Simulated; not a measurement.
Runs of the program on TiAu. It takes space group Pm-3m (No. 221, cubic). Conventional cell: a = 3.254 Å, b = 3.254 Å, c = 3.254 Å, α = 90.00°, β = 90.00°, γ = 90.00°. Au (site symmetry m-3m) has 8 Ti at 2.82 Å as nearest neighbours. Ti (site symmetry m-3m) has 8 Au at 2.82 Å as nearest neighbours. Measurements of this composition are mostly on another form, of space group No. 51.

```tsv
task	level	cutoff (eV)	pressure (GPa)	V0 of scaled cells (Å³/atom)	B0 (GPa)
band structure	LDA	244	-9.2	-	-
equation of state	PBEsol	-	-	16.65	(a)
equation of state	r2SCAN	-	-	17.03	(b)
band structure	PBEsol	244	-5.0	-	-
```

Alike in all rows: potentials or basis all-electron LAPW, scalar-relativistic; no spin polarisation; cell as given; k mesh 8 × 8 × 8; smearing fermi-dirac 0.05 eV; basis error allowed 0.001 eV/atom.

Problem. Fill in the values left out.

Solution. (a) 159; (b) 156.

Cost: 4 timed runs behind this (inputs of 2 atoms) took 37 s to 4.1 min of wall time each, on one thread of Intel Xeon at 2.5 GHz (Skylake/Cascade Lake). The hosts were shared, and the program was a development build.
